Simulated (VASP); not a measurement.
## VASP 6.6.1 run: LiC

INCAR

```
IBRION = -1
EDIFF = 1E-7
LASPH = .TRUE.
NELM = 60
PREC = Accurate
ISIF = 2
NBANDS = 15
LREAL = .FALSE.
GGA = PE
LCHARG = .FALSE.
ENCUT = 100
LWAVE = .FALSE.
NSW = 0
SIGMA = 0.02
ISMEAR = -1
```

KPOINTS

```
KPOINTS created by Atomic Simulation Environment
0
Gamma
8 8 8
0 0 0
```

POSCAR

```
Li C
 1.0000000000000000
    -1.8108172595000001    2.4109782413000000    2.6788736832000000
     1.8108172595000001   -2.4109782413000000    2.6788736832000000
     1.8108172595000001    2.4109782413000000   -2.6788736832000000
 Li  C
   2   2
Cartesian
 -0.0000000000000002  2.4109782413000000  1.2791397470893540
  1.8108172594999996 -0.0000000000000002  1.3997339361106462
 -0.0000000000000000  4.1972660772178054 -0.0000000000000002
 -0.0000000000000000  0.6246904053821948  0.0000000000000000
```

The recommended PBE PAW datasets give the neutral cell 14 valence electrons.

Command

```
mpirun -np 1 vasp_std
```

Question: How does this run end, and what does it give?

Answer: It converged. Results: gap between bands v and c on the k mesh 2.74 eV; least direct gap on the k mesh 2.86 eV; pressure -62.1 GPa; largest force 10.82 eV/Å. Band v is the last that the valence electrons fill when counted band by band, and c is the next.

OSZICAR

```
N       E                     dE             d eps       ncg     rms          rms(c)
DAV:   1    -0.435264996435E+02   -0.43526E+02   -0.22453E+03  3158   0.331E+02
DAV:   2    -0.651594709412E+02   -0.21633E+02   -0.21119E+02  3711   0.886E+01
DAV:   3    -0.657150035729E+02   -0.55553E+00   -0.55547E+00  3214   0.128E+01
DAV:   4    -0.657175830221E+02   -0.25794E-02   -0.25794E-02  3781   0.802E-01
DAV:   5    -0.657176010679E+02   -0.18046E-04   -0.18046E-04  3186   0.578E-02    0.890E+00
DAV:   6    -0.646620961039E+02    0.10555E+01   -0.24175E-01  3074   0.382E+00    0.477E+00
DAV:   7    -0.643925803582E+02    0.26952E+00   -0.45035E-01  3291   0.461E+00    0.518E-01
DAV:   8    -0.643862378030E+02    0.63426E-02   -0.44618E-02  3165   0.131E+00    0.169E-01
DAV:   9    -0.643861628646E+02    0.74938E-04   -0.14984E-03  3613   0.227E-01    0.537E-02
DAV:  10    -0.643861901773E+02   -0.27313E-04   -0.77313E-04  3277   0.142E-01    0.286E-02
DAV:  11    -0.643862037748E+02   -0.13598E-04   -0.53633E-05  3025   0.415E-02    0.110E-02
DAV:  12    -0.643861994869E+02    0.42880E-05   -0.15021E-05  3228   0.189E-02    0.163E-03
DAV:  13    -0.643862000979E+02   -0.61102E-06   -0.49969E-07  3487   0.358E-03    0.107E-03
DAV:  14    -0.643861997453E+02    0.35259E-06   -0.91437E-08  2941   0.169E-03    0.115E-04
DAV:  15    -0.643861996997E+02    0.45590E-07   -0.74648E-09  1607   0.441E-04
   1 F= -.64386200E+02 E0= -.64386200E+02  d E =-.133355E-12
```

These settings aren't sound, so the numbers aren't properties of the crystal.

The fault: cutoff far too low.

On sound settings PBE gives a gap of 3.34 eV on its mesh and a pressure of 1.2 GPa for the intended cell. This run's energy (σ→0) differs from it by -10531 meV an atom.

Cost: the VASP run behind this (4 atoms in its input) took 6.4 s of wall time on one MPI rank of Intel Xeon Platinum 8488C. The host was shared with other jobs, which can slow a run.
